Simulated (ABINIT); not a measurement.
The system is NbRu.

```xyz
2
Lattice="2.3289 -1.6371 0.0000 2.3289 1.6371 0.0000 -0.0145 0.0000 4.2371" Properties=species:S:1:pos:R:3 pbc="T T T"
Ru    2.3217    0.0000    2.1185
Nb    0.0000    0.0000    0.0000
```

The cell comes from a database or a generator and needn't be the stable form of this composition.

Base run:

```yaml
Program: ABINIT 10.8.3 (patched build)
Functional: LDA
Potentials_or_basis: JTH PAW PBE v2.0
Cutoff: 517 eV
k_mesh: 10 × 10 × 6
Occupations: fermi-dirac, width 0.05 eV
Spin: no spin polarisation
```

Its results: band gap on the k mesh none (metal or under the smearing width); pressure -14.4 GPa.

Task: The run is repeated on the same cell with these changes: functional from LDA to BLYP. What comes out?

Result: Band gap on the k mesh none (metal or under the smearing width); pressure 6.7 GPa.

BLYP binds less tightly than LDA, so the same cell stands under more pressure.

Caveats: the PAW data sets were made with another functional, which shifts forces and pressure a little.

Wall-clock times with 2 atoms in the input: LDA single point, 79 s; BLYP single point, 81 s. They ran on one thread of Arm Neoverse V2. Launch command: `abinit run.abi > log 2>&1`. The times give a sense of scale, and aren't a controlled comparison. The hosts were shared, so the times are rough.
